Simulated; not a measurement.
## ZnNi: course of a relaxation

Theory: DFT r2SCAN, scalar-relativistic, plane waves, PAW. Run with 500 eV cutoff, 14×14×14 k-mesh, Gaussian smearing of 0.10 eV, collinear spin.

What was changed: relaxed at 10 GPa.

With moments and this functional the run may sit in a state above the lowest one.

Other phases may be more stable at this pressure.

Command:

```bash
dft run input.yaml --threads 1 --pin off --max-ram 2560MiB --backend cpu --events-out ev --progress --plain --runs-dir out
```

Input:

```yaml
crystal:
  lattice:
    - [2.7995640788, 0.0, 0.0]
    - [0.0, 2.7995640788, 0.0]
    - [0.0, 0.0, 2.7995640788]
  atoms:
    - { symbol: Zn, position: [0.5, 0.5, 0.5] }
    - { symbol: Ni, position: [0.0, 0.0, 0.0], spin: 0.21 }
basis:
  ecutwfc: 500
kpoints:
  mp_grid: { grid: [14, 14, 14] }
hamiltonian:
  xc: r2scan
scf:
  occupations: { method: gaussian, width: 0.1 }
output:
  forces: true
  stress: true
  eigenvalues: true
  populations: true
magnetization:
  spin_polarized: true
relax:
  adjacent_minimum: "off"
  f_tol: 0.008
  max_steps: 50
  cell: { stress_tol: 0.08, p_target: 10.0 }
```

F is the free energy. Steps run on the plane waves of an earlier cell, but the last one, and at times one on the way, on a freshly chosen basis, so a repeated geometry can differ a little in energy. The relaxation lowers the enthalpy F + PV at the target pressure, so F itself can rise.

Steps:

```tsv
step	F − F(1) (eV)	largest force component (eV/Å)	V (Å³/atom)	P (GPa)
1	0.0000	0.000	10.971	10.22
2	-0.0008	0.000	10.977	10.10
3	-0.0014	0.000	10.982	10.00
4	-0.0014	0.000	10.982	10.00
```

Relaxed structure:

```
CELL_PARAMETERS angstrom
2.80052 0.00000 0.00000
0.00000 2.80052 0.00000
0.00000 0.00000 2.80052
ATOMIC_POSITIONS crystal
Zn 0.50000 0.50000 0.50000
Ni 0.00000 0.00000 0.00000
```

It takes space group Pm-3m (No. 221, cubic). Conventional cell: a = 2.801 Å, b = 2.801 Å, c = 2.801 Å, α = 90.00°, β = 90.00°, γ = 90.00°. Around Zn (site symmetry m-3m) lie 8 Ni at 2.43 Å. Around Ni (site symmetry m-3m) lie 8 Zn at 2.43 Å.

The run converged. It took 100 s on 1 thread of Arm Neoverse V1, on a shared host, peak memory 0.48 GiB.